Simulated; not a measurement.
Crystal: YbAl3.

```
CELL_PARAMETERS angstrom
4.29210 0.00000 0.00000
0.00000 4.29210 0.00000
0.00000 0.00000 4.29210
ATOMIC_POSITIONS crystal
Yb 0.00000 0.00000 0.00000
Al 0.50000 0.00000 0.50000
Al 0.50000 0.50000 0.00000
Al 0.00000 0.50000 0.50000
```

The cell comes from a database or a generator and needn't be the stable form of this composition.

```yaml
Program: an electronic-structure code
Task: relaxation of cell and atoms
Functional: PBEsol
Dispersion: D3(BJ)-ATM
Potentials_or_basis: built-in PAW
Cutoff: "420 eV (not typed: the program's choice for these potentials)"
k_mesh: 6 × 6 × 6
Occupations: fermi-dirac, width 0.05 eV
Spin: collinear spin, ferromagnetic start
Starting_moments: "[1.0, 0.0, 0.0, 0.0] μB"
```

At the start: volume 19.77 Å³/atom.

**Question.** How do energy, volume and symmetry change on relaxing?

**Answer.** It ends after 7 steps and the volume is 17.60 Å³/atom (-11.0 %); space group Pm-3m (No. 221, to 0.05 Å); moment 0.00 μB per cell.

Step by step:
| step | energy change (eV) | largest force (eV/Å) | volume (Å³) |
| --- | --- | --- | --- |
| 1 | 0.0000 | 0.0000 | 79.07 |
| 2 | -0.2102 | 0.0000 | 68.32 |
| 3 | -0.2259 | 0.0000 | 70.84 |
| 4 | -0.2266 | 0.0000 | 70.43 |
| 5 | -0.2254 | 0.0000 | 70.43 |
| 6 | -0.2254 | 0.0000 | 70.39 |
| 7 | -0.2254 | 0.0000 | 70.39 |

Final structure:
```
Yb Al
1.0
     4.12893    0.00000    0.00000
     0.00000    4.12893    0.00000
     0.00000    0.00000    4.12893
Yb Al
1 3
Cartesian
  0.0000 0.0000 0.0000
  2.0645 0.0000 2.0645
  2.0645 2.0645 0.0000
  0.0000 2.0645 2.0645
```

Caveat: the plane-wave basis is chosen anew once the cell has moved, so the energies of steps on either side of that aren't comparable; without U or exact exchange the f levels are misplaced, which can close gaps and shift moments and volumes; pairwise dispersion overbinds metals, which lowers pressure and volume; the PAW data sets come from PBE, with cores solved anew for the run's functional, which leaves a small shift of forces and pressure; the starting moments weren't kept.

The run behind this (4 atoms in its input) took 24 s of wall time on 2 threads of Arm Neoverse V1, with a peak memory of 0.38 GiB. The command was `dft run input.yaml --threads 2 --pin off --max-ram 5632MiB --backend cpu --events-out ev --progress --plain --runs-dir out`. The host was shared with other jobs. The program was a development build.
